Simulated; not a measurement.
**Vacancy hop by nudged elastic band: CaHBr**

Run with:

```bash
dft run input.yaml --threads 4 --pin off --max-ram 8192MiB --backend cpu --events-out ev --progress --plain --runs-dir out
```

The input file (plane waves):

```yaml
crystal:
  lattice:
    - [7.79285, 0.0, 0.0]
    - [0.0, 7.79285, 0.0]
    - [0.0, 0.0, 7.989792]
  atoms:
    - { symbol: Ca, position: [3.353e-05, 0.25154429, 0.14152862] }
    - { symbol: Ca, position: [0.24900578, -0.00187385, 0.86195101] }
    - { symbol: H, position: [0.0059857, 0.00166184, 0.00444809] }
    - { symbol: H, position: [0.25110132, 0.25364123, -0.00132783] }
    - { symbol: Br, position: [-0.00119712, 0.2513115, 0.67133906] }
    - { symbol: Br, position: [0.24933156, 0.00241671, 0.32783276] }
    - { symbol: Ca, position: [0.00258627, 0.75150795, 0.13609561] }
    - { symbol: Ca, position: [0.24633643, 0.50237742, 0.86264667] }
    - { symbol: H, position: [-0.00399788, 0.49978025, -0.00217474] }
    - { symbol: Br, position: [0.00342164, 0.75204129, 0.67117791] }
    - { symbol: Br, position: [0.24859796, 0.50001651, 0.33084418] }
    - { symbol: Ca, position: [0.50235206, 0.25099402, 0.13940261] }
    - { symbol: Ca, position: [0.74597524, 0.00187945, 0.85635307] }
    - { symbol: H, position: [0.50148684, 0.00988195, 0.00058197] }
    - { symbol: H, position: [0.7495974, 0.2524708, 0.00179731] }
    - { symbol: Br, position: [0.50084849, 0.24881524, 0.66630078] }
    - { symbol: Br, position: [0.7526262, 0.00084437, 0.33238297] }
    - { symbol: Ca, position: [0.4970942, 0.74878576, 0.1434476] }
    - { symbol: Ca, position: [0.7452361, 0.49737324, 0.85941813] }
    - { symbol: H, position: [0.50079943, 0.49933796, -0.00327133] }
    - { symbol: H, position: [0.75128333, 0.7464298, -0.00264217] }
    - { symbol: Br, position: [0.50149172, 0.74609031, 0.66810536] }
    - { symbol: Br, position: [0.74906528, 0.50153293, 0.3290301] }
kpoints:
  mp_grid: { grid: [2, 2, 2] }
magnetization:
  spin_polarized: false
scf:
  occupations: { method: fermi_dirac, width: 0.05 }
hamiltonian:
  pseudopotentials: { kind: paw }
  xc: pbe
basis:
  ecutwfc: 420
neb:
  images: 3
  relax_end_points: true
  climbing: true
  f_tol: 0.1
  max_iterations: 40
  order_check: false
  final_atoms:
    - { symbol: Ca, position: [3.353e-05, 0.25154429, 0.14152862] }
    - { symbol: Ca, position: [0.24900578, -0.00187385, 0.86195101] }
    - { symbol: H, position: [0.25388464, -0.25116628, 0.00464666] }
    - { symbol: H, position: [0.25110132, 0.25364123, -0.00132783] }
    - { symbol: Br, position: [-0.00119712, 0.2513115, 0.67133906] }
    - { symbol: Br, position: [0.24933156, 0.00241671, 0.32783276] }
    - { symbol: Ca, position: [0.00258627, 0.75150795, 0.13609561] }
    - { symbol: Ca, position: [0.24633643, 0.50237742, 0.86264667] }
    - { symbol: H, position: [-0.00399788, 0.49978025, -0.00217474] }
    - { symbol: Br, position: [0.00342164, 0.75204129, 0.67117791] }
    - { symbol: Br, position: [0.24859796, 0.50001651, 0.33084418] }
    - { symbol: Ca, position: [0.50235206, 0.25099402, 0.13940261] }
    - { symbol: Ca, position: [0.74597524, 0.00187945, 0.85635307] }
    - { symbol: H, position: [0.50148684, 0.00988195, 0.00058197] }
    - { symbol: H, position: [0.7495974, 0.2524708, 0.00179731] }
    - { symbol: Br, position: [0.50084849, 0.24881524, 0.66630078] }
    - { symbol: Br, position: [0.7526262, 0.00084437, 0.33238297] }
    - { symbol: Ca, position: [0.4970942, 0.74878576, 0.1434476] }
    - { symbol: Ca, position: [0.7452361, 0.49737324, 0.85941813] }
    - { symbol: H, position: [0.50079943, 0.49933796, -0.00327133] }
    - { symbol: H, position: [0.75128333, 0.7464298, -0.00264217] }
    - { symbol: Br, position: [0.50149172, 0.74609031, 0.66810536] }
    - { symbol: Br, position: [0.74906528, 0.50153293, 0.3290301] }
```

Origin of the cell: a database entry, scaled a little.

The cell is 2×2×1 cells of CaHBr with one H taken out; atom 3 (H) hops into the empty site, 2.76 Å away before the end points are relaxed. All atoms were shaken by about 0.02 Å first.

Output (shortened):

```
SCF iter   1: F=—  HF=-36940.945365 eV  Δρ=1.59e-3  dr2=2.52e-2  defer=5
SCF iter   2: F=—  HF=-36940.952359 eV  Δρ=1.01e-3  dr2=1.18e-2  defer=24
SCF iter   3: F=—  HF=-36940.951591 eV  Δρ=4.99e-4  dr2=4.46e-3  defer=24
[… 3 lines left out …]
SCF iter   7: F=—  HF=-36940.951222 eV  Δρ=1.18e-5  dr2=3.25e-6  defer=94
SCF iter   8: F=—  HF=-36940.951222 eV  Δρ=5.46e-6  dr2=5.71e-7  defer=94
SCF iter   9: F=-36940.951221 eV  HF=-36940.951221 eV  Δρ=2.26e-6  dr2=7.57e-8
NEB iter   1: max|band force component| = 8.596e-1 eV/Å  barrier→ = 0.9603 eV  barrier← = 0.9605 eV  Δτ_max = 0.1961 Å  (53 SCF iters)
NEB iter   2: max|band force component| = 3.442e-1 eV/Å  barrier→ = 0.8417 eV  barrier← = 0.8419 eV  CI = image 2  Δτ_max = 0.1114 Å  (30 SCF iters)
NEB iter   3: max|band force component| = 7.611e-2 eV/Å  barrier→ = 0.7069 eV  barrier← = 0.7071 eV  CI = image 2  Δτ_max = 0.0244 Å  (27 SCF iters)
NEB iter   4: max|band force component| = 7.563e-2 eV/Å  barrier→ = 0.7006 eV  barrier← = 0.7008 eV  CI = image 2  Δτ_max = 0.0000 Å  (8 SCF iters)
--- NEB band (5 images, 4 band iterations, 118 SCF iterations, 41 more in tests of the images' electronic states and relaxations of end points) ---
  forward barrier  = 0.700576 eV
  backward barrier = 0.700756 eV
  lagrangian_above_aufbau_ev (what the smearing adds, to first order; not taken off the barriers): saddle image -0.030451 eV, end points -0.037024 and -0.036979 eV
  climbing image's point = of an order that was not read
  energies are F+E_penalty+E_count in eV, relative to image 0
  image     s (Å)  Δ vs image 0  max|band force component| (eV/Å)
      0    0.0000      0.000000                                 —
      1    0.7165      0.328354                          7.383e-2
  *   2    1.4341      0.700576                          2.327e-2
      3    2.1545      0.326361                          7.563e-2
      4    2.8725     -0.000180                                 —
```

The converged band:

```
image  path over all atoms (Å)  ΔF (eV)   H x      y  z (Å)
    0                     0.00    0.000  0.01   0.00   0.00
    1                     0.72    0.328  0.46  -0.46   0.00
    2                     1.43    0.701  0.97  -0.97   0.00
    3                     2.15    0.326  1.48  -1.48   0.00
    4                     2.87    0.000  1.94  -1.93   0.00
```

Highest image (2), forces in eV/Å:

```xyz
23
Lattice="7.793 0.000 0.000 0.000 7.793 0.000 0.000 0.000 7.990" Properties=species:S:1:pos:R:3:forces:R:3 pbc="T T T" image=2
Ca    0.038    1.961    1.297    0.008   -0.017    0.013
Ca    2.004    0.062    6.476    0.000    0.000   -0.023
H     0.974   -0.968   -0.001    0.000    0.000    0.000
H     1.925    1.933   -0.045    0.000    0.012    0.006
Br   -0.032    1.951    5.410   -0.008   -0.002    0.005
Br    2.001    0.060    2.701   -0.001   -0.001    0.002
Ca   -0.056    5.794    1.510    0.000    0.001    0.023
Ca    1.909    3.896    6.689   -0.008    0.017   -0.012
H     0.022    3.924    0.042    0.000   -0.012   -0.008
Br   -0.054    5.797    5.286    0.000    0.001   -0.002
Br    1.978    3.906    2.578    0.008    0.002   -0.006
Ca    3.883    1.941    1.202   -0.021   -0.022    0.005
Ca    5.837   -0.033    6.689    0.017   -0.008   -0.013
H     3.874   -0.017   -0.046    0.012    0.000    0.008
H     5.893    1.905   -0.002   -0.001    0.001    0.000
Br    3.957    2.016    5.416    0.007    0.007    0.007
Br    5.848    0.037    2.577    0.002    0.008   -0.005
Ca    3.902    5.889    1.298   -0.017    0.008    0.012
Ca    5.857    3.915    6.784    0.022    0.022   -0.005
H     3.846    3.952   -0.002    0.001   -0.001    0.000
H     5.865    5.873    0.042   -0.012    0.000   -0.007
Br    3.893    5.820    5.409   -0.002   -0.008    0.006
Br    5.783    3.841    2.571   -0.007   -0.007   -0.007
```

Barrier of this path: 0.70 eV forwards, 0.70 eV backwards, after 4 band iterations.

Caveats: no moments, though an odd count or open d shells may carry them; the k mesh is coarse if the cell is a metal; a small cell with a neutral vacancy and no spin, whose shape can make like sites unlike; the cell is held at a rescaled volume, and strain moves barriers; the hop was drawn among near neighbours and need not be the easiest path; few images and a loose tolerance, and neither the top nor the ends were tested for their order.

It ran for 2.5 min on 4 threads of Arm Neoverse V1, with other jobs on the host, peak memory 2 GiB, from the program's own first density.
